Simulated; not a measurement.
The system is CaF2.

```xyz
3
Lattice="3.7496 0.0000 0.0000 0.0000 3.7496 0.0000 0.0000 0.0000 3.0229" Properties=species:S:1:pos:R:3 pbc="T T T"
Ca    0.0000    0.0000    1.5114
F     1.8748    0.0000    0.0000
F     0.0000    1.8748    0.0000
```

The cell comes from a database or a generator and needn't be the stable form of this composition.

Base run:

```yaml
Program: an electronic-structure code
Functional: r2SCAN
Potentials_or_basis: built-in PAW
Cutoff: 500 eV
Density_cutoff: 2000 eV
k_mesh: 7 × 7 × 9
Occupations: fermi-dirac, width 0.05 eV
Spin: no spin polarisation
```

Its results: band gap on the k mesh 5.87 eV, indirect (least direct gap 6.40 eV); pressure -3.3 GPa.

Q: The run is repeated on the same cell with these changes: functional from r2SCAN to PBEsol; cutoff from 500 eV to 420 eV; density cutoff from 2000 eV to 1680 eV. What comes out?

A: Band gap on the k mesh 5.10 eV, indirect (least direct gap 5.64 eV); pressure -3.9 GPa.

r2SCAN gives the wider gap, since meta-GGAs in the generalised Kohn-Sham scheme recover part of the derivative discontinuity.

Caveats: the k mesh misses the band edges, so the gap on the mesh is wider than the one along the path; the PAW data sets come from PBE, with cores solved anew for the run's functional, which leaves a small shift of forces and pressure.

Not every run made on this cell is shown here.

Wall time of the runs with 3 atoms in the input: PBEsol band structure, 4.8 s; r2SCAN band structure, 8.3 s. They ran on one thread of Intel Xeon at 2.3 GHz. Launch command: `dft run input.yaml --threads 1 --pin off --max-ram 3584MiB --backend cpu --events-out ev --progress --plain --runs-dir out`. This isn't a like-for-like benchmark. The hosts were shared, and the program was a development build.
